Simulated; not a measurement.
## LiGa$_{3}$: what symmetry allows forces and stress to be

```xyz
4
Lattice="-1.9991 1.9471 3.9320 1.9471 -1.9991 3.9320 2.0138 2.0138 -3.9574" Properties=species:S:1:pos:R:3 pbc="T T T"
Li    0.0847    0.0847   -0.0352
Ga   -0.0924    2.1083    2.1110
Ga    2.1083   -0.0924    2.1110
Ga   -0.1649   -0.1649    3.6517
```

The calculation used DFT PBE, scalar-relativistic, plane waves, PAW.

Plane waves to 420 eV, a k mesh through Γ of 10×10×14 on the computed 4-atom cell and Gaussian smearing (0.10 eV); no spin polarisation.

This distorted cell has space group Cm, with 2 operations.

**Question.** Without a calculation: in which directions can each atom feel a force?

**Answer.** A force must be left unchanged by every operation that keeps its atom in place, so it lies in the space that those operations leave fixed. Atoms that the group maps onto each other feel forces of one size.
```
atom site symmetry operations at the site equivalent to atom allowed force (Cartesian)
 Li1              m                       2                   1  in the plane normal to (0.71, -0.71, 0.00)
 Ga2              1                       1                   2                               any direction
 Ga3              1                       1                   2                               any direction
 Ga4              m                       2                   4  in the plane normal to (0.71, -0.71, 0.00)
```

That leaves 7 independent force components of 12, tied by 2 conditions that the forces sum to zero, so 5 remain. A relaxation in this cell that keeps the symmetry moves the atoms in these directions alone.

**Question.** And the stress tensor?

**Answer.** It must be invariant under the point group, which leaves 4 independent components: xx = yy, yz = xz.

**Question.** Do the computed values obey this?

**Answer.** Yes. Forces (eV/Å):
```
Li1 -0.517 -0.517  0.779
Ga2  1.018 -2.539 -2.168
Ga3 -2.539  1.018 -2.168
Ga4  2.038  2.038  3.558
```

Stress (GPa, compression positive, xx yy zz yz xz xy): 13.73 13.73 15.75 5.50 5.50 -2.20. The program imposes the same operations on density, forces and stress, so this confirms the analysis and is no independent test of the calculation.

The PBE single point behind this (4 atoms in its input) needed 55 s (wall time) on one thread (processor not recorded). The program was a development build.
